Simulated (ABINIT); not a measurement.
Runs of ABINIT 10.8.3 (patched build) on SiRu. The structure is cubic, space group Pm-3m (No. 221). The conventional cell has a = 2.916 Å, b = 2.916 Å, c = 2.916 Å, α = 90.00°, β = 90.00°, γ = 90.00°. Ru (site symmetry m-3m) is surrounded by 8 Si at 2.53 Å. Around Si (site symmetry m-3m) lie 8 Ru at 2.53 Å. The cell comes from a database or a generator and needn't be the stable form of this composition.

```tsv
task	level	potentials or basis	cell	cutoff (eV)	cell freedom (optcell)	optimiser (ionmov)	cutoff smearing ecutsm (Ha)	force stop (Ha/bohr)	fine-grid cutoff	gap on the mesh (eV)	pressure (GPa)	relaxed volume (Å³/atom)
relaxation of cell and atoms	LDA-PZ	JTH PAW LDA v2.0	relaxed	408	2	2	0.5	2e-05	816.342 eV	none	0.0	(a)
single point	PBE	PseudoDojo NC SR PBE v0.4.1 standard	cell relaxed	1143	-	-	-	-	-	none	0.0	-
single point	PBEsol	PseudoDojo NC SR PBEsol v0.4.1 standard	as given	1143	-	-	-	-	-	none	-0.4	-
relaxation of cell and atoms	PBE	PseudoDojo NC SR PBE v0.4.1 standard	relaxed	1143	2	2	0.5	2e-05	-	none	0.0	12.73
single point	LDA-PZ	JTH PAW LDA v2.0	cell relaxed	408	-	-	-	-	816.342 eV	none	-0.1	-
single point	PBE	JTH PAW PBE v2.0	cell stretched	354	-	-	-	-	707.496 eV	none	(b)	-
```

Alike in all rows: no spin polarisation; k mesh 7 × 7 × 7; smearing fermi-dirac 0.05 eV.

**Question.** Estimate the missing entries.

**Answer.** (a) 12.19; (b) -3.6.

A k mesh can miss the band edges, and the runs leave out spin-orbit coupling on Ru.

A gap of «none» marks a metal or a gap under the smearing width.

Wall-clock times with 2 atoms in the input: LDA-PZ single point, 5.7 s; PBE single point (2 runs), 12 to 19 s each; PBEsol single point, 19 s; LDA-PZ cell relaxation, 24 s; PBE cell relaxation, 76 s. They ran on one thread of Arm Neoverse V1. Launch command: `abinit run.abi > log 2>&1`. This isn't a like-for-like benchmark. The hosts were shared with other jobs, which can slow a run.
